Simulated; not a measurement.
A run on Ti2Co that went wrong

Someone meant to compute Ti2Co with PBEsol, plane waves and PAW and wrote this input.

```yaml
crystal:
  lattice:
    - [0.0, 3.365, 3.365]
    - [3.365, 0.0, 3.365]
    - [3.365, 3.365, 0.0]
  atoms:
    - { symbol: Ti, position: [0.8412, 0.8412, 0.8412] }
    - { symbol: Ti, position: [0.8412, 2.5238, 2.5238] }
    - { symbol: Ti, position: [2.5238, 2.5238, 0.8412] }
    - { symbol: Ti, position: [2.5238, 0.8412, 2.5238] }
    - { symbol: Co, position: [3.365, 3.365, 3.365], spin: 0.59 }
    - { symbol: Co, position: [5.0475, 5.0475, 5.0475], spin: 0.59 }
basis:
  ecutwfc: 420
kpoints:
  mp_grid: { grid: [6, 6, 6] }
hamiltonian:
  xc: pbesol
scf:
  occupations: { method: gaussian, width: 0.1 }
  max_iter: 79
output:
  forces: true
  stress: true
  eigenvalues: true
  populations: true
magnetization:
  spin_polarized: true
```

Command:

```bash
dft run input.yaml --threads 1 --pin off --max-ram 2560MiB --backend cpu --events-out ev --progress --plain --runs-dir out
```

The program printed (HF is the Harris–Foulkes energy, dr2 the density residual in eV):

```text
Bands: 50, of which v1, the nominal top of the filled ones, is band 41 counted from 1 (40 counted from 0)
Symmetry: 6 space group operations
Space group: R3m (ITA 160), of the structure as read, at distance tolerance 4.2e-5 Å
k-points: 32 of 216 (time reversal used)
PAW frozen core: Ti, regenerated for the run's functional, and the local potential with it (the file was generated under x = pbe(κ = 0.804, μ = 0.2195), c = pbe(β = 0.0667))
PAW frozen core: Co, regenerated for the run's functional, and the local potential with it (the file was generated under x = pbe(κ = 0.804, μ = 0.2195), c = pbe(β = 0.0667))
Initial density: superposition of atomic densities
Starting moments: Σ|m| = 1.18 μB on 2 of 6 sites
SCF iter   1: HF=-20086.069476 eV  Δρ=2.57e-1 (↑1.69e-1 ↓2.57e-1) dr2=2.17e2  dr2_m=6.38e0  M=3.271 μB ∫|m|=3.894 μB
spin=Collinear: Kerker preconditioning applied to the charge; magnetization (m = ρ↑ − ρ↓) channel mixes plain (no charge-response kernel on spin).
SCF iter   2: HF=-20058.252914 eV  Δρ=1.04e-1 (↑1.04e-1 ↓7.78e-2) dr2=3.85e1  dr2_m=2.24e0  M=2.667 μB ∫|m|=3.493 μB
SCF iter   3: HF=-20054.855401 eV  Δρ=4.79e-2 (↑3.70e-2 ↓4.79e-2) dr2=6.10e0  dr2_m=3.75e-1  M=2.503 μB ∫|m|=3.351 μB
SCF iter   4: HF=-20053.856284 eV  Δρ=3.31e-2 (↑2.94e-2 ↓3.31e-2) dr2=3.81e0  dr2_m=4.46e-2  M=2.300 μB ∫|m|=3.010 μB
   ...
SCF iter  18: HF=-20054.585360 eV  Δρ=6.00e-6 (↑2.37e-6 ↓6.00e-6) dr2=2.81e-8  dr2_m=3.81e-9  M=1.873 μB ∫|m|=2.407 μB
SCF iter  19: HF=-20054.585360 eV  Δρ=8.96e-6 (↑4.10e-6 ↓8.96e-6) dr2=1.18e-7  dr2_m=4.38e-9  M=1.873 μB ∫|m|=2.407 μB
SCF iter  20: F=-20054.585360 eV  HF=-20054.585360 eV  Δρ=2.95e-6 (↑1.64e-6 ↓2.95e-6) dr2=1.53e-8  dr2_m=3.53e-10  M=1.873 μB ∫|m|=2.407 μB
SCF 1 converged in 20 iterations: F = -20054.585360 eV  dr2 = 1.53e-8
SCF converged after 20 iterations
Magnetization: 1.8731 μB (41.9365 up, 40.0635 down)
Absolute magnetization: 2.4080 μB (∫|ρ↑−ρ↓|, with the PAW one-centre terms)
Per-site moments (μB) at R_I (Å): [(-0.1438, 0.9919), (0.0445, 0.6230), (0.0445, 0.6230), (0.0445, 0.6230), (0.6581, 0.8412), (1.1521, 0.9919)]
Free energy (F): -20054.585360 eV
E sigma→0 (E₀):  -20054.572218 eV
Entropy (-TS):   -0.026286 eV (-4.381 meV/atom)
Fermi energy:    16.727175 eV
--- Forces (eV/Å), atoms counted from 1 ---
  atom   1  Ti     0.56602515     0.56602515     0.56602515
  atom   2  Ti   -47.14779088    21.02306386    21.02306386
  atom   3  Ti    21.02306386    21.02306386   -47.14779088
  atom   4  Ti    21.02306386   -47.14779088    21.02306386
  atom   5  Co     3.76483980     3.76483980     3.76483980
  atom   6  Co     0.77073600     0.77073600     0.77073600
--- Stress (GPa, compression-positive) ---
      127.937799     -58.429231     -58.429231
      -58.429231     127.937799     -58.429231
      -58.429231     -58.429231     127.937799
  P = ⅓ Tr σ = 127.9378 GPa (1279.378 kbar)
```

Question: What is the cause?
A. No spin polarisation on a magnet
B. A smearing that washes the moments out
C. Cartesian positions typed as fractional ones
D. One k-point for a metal
E. Two atoms' positions swapped

Answer: C. The positions, taken modulo the cell, no longer form the crystal. The cure is fractional positions.

Mended input, as a difference (which also takes the mesh and iteration limit of the reference run):

```diff
 crystal:
   atoms:
-    - { symbol: Ti, position: [0.8412, 0.8412, 0.8412] }
-    - { symbol: Ti, position: [0.8412, 2.5238, 2.5238] }
-    - { symbol: Ti, position: [2.5238, 2.5238, 0.8412] }
-    - { symbol: Ti, position: [2.5238, 0.8412, 2.5238] }
-    - { symbol: Co, position: [3.365, 3.365, 3.365], spin: 0.59 }
-    - { symbol: Co, position: [5.0475, 5.0475, 5.0475], spin: 0.59 }
+    - { symbol: Ti, position: [0.125, 0.125, 0.125] }
+    - { symbol: Ti, position: [0.625, 0.125, 0.125] }
+    - { symbol: Ti, position: [0.125, 0.125, 0.625] }
+    - { symbol: Ti, position: [0.125, 0.625, 0.125] }
+    - { symbol: Co, position: [0.5, 0.5, 0.5], spin: 0.65 }
+    - { symbol: Co, position: [0.75, 0.75, 0.75], spin: 0.65 }
 kpoints:
-  mp_grid: { grid: [6, 6, 6] }
+  mp_grid: { grid: [10, 10, 10] }
 scf:
-  max_iter: 79
```

Result of the mended run: a pressure of 15.99 GPa, no gap, site moments (μB) Co +0.54 (×2). The faulty run's energy lay 4.00 eV per atom higher.

The mended run took 56 s on 1 thread of Intel(R) Xeon(R) Processor @ 2.70GHz, on a shared host, peak memory 0.61 GiB.